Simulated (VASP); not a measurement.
# BaO: optical spectrum of independent particles, by functional and spin-orbit coupling

BaO, Fm-3m (no. 225), 2 atoms in the cell.

| Functional | Spin-orbit coupling | ε at zero frequency, electronic | Refractive index at 1064 nm | Direct gap on the mesh (eV) | Time (s) |
|---|---|---|---|---|---|
| PBE | no | 4.46 | 2.15 | 1.90 | 8.7 |
| LDA | no | 4.61 | 2.19 | 1.75 | 7.5 |
| PBEsol | no | 4.58 | 2.18 | 1.79 | 8.1 |
| r2SCAN | no | 4.03 | 2.03 | 2.23 | 46 |
| AM05 | no | 4.50 | 2.15 | 1.88 | 8.9 |
| PBE | yes | 4.47 | 2.15 | 1.84 | 34 |

Limits: rows 1, 2, 3, 4, 5: spin-orbit coupling is left out, which can matter with atoms this heavy; the pull between electron and hole is left out; the onset follows the functional's gap, which semilocal functionals usually make too small.

## Input of the first row

INCAR:
```
PREC = Accurate ; ENCUT = 460
ISMEAR = 0 ; SIGMA = 0.02
EDIFF = 1E-7 ; LASPH = True
KPAR = 4 ; LWAVE = True
LCHARG = False ; LOPTICS = True
ALGO = Normal ; NBANDS = 24
NEDOS = 2000 ; CSHIFT = 0.1
GGA = PE
```

KPOINTS:
```
k-points
0
Gamma
  10 10 10
```

POSCAR:
```
BaO
1.0
    0.0000000000      2.7500000000      2.7500000000
    2.7500000000      0.0000000000      2.7500000000
    2.7500000000      2.7500000000      0.0000000000
Ba O
1 1
Direct
    0.0000000000      0.0000000000      0.0000000000
    0.5000000000      0.5000000000      0.5000000000
```

Commands:
```
cat potpaw_PBE.64/Ba_sv/POTCAR potpaw_PBE.64/O/POTCAR > POTCAR
mpirun -np 4 vasp_std > vasp.out
```

Changes of the last row against the first:
```
- NBANDS = 24
+ NBANDS = 48
+ LSORBIT = True
+ MAGMOM = 6*0
+ GGA_COMPAT = False
- mpirun -np 4 vasp_std > vasp.out
+ mpirun -np 4 vasp_ncl > vasp.out
```

VASP 6.6.1 took 8.7 s on 4 cores (AMD EPYC 9R45 (Zen 5)), a shared host.
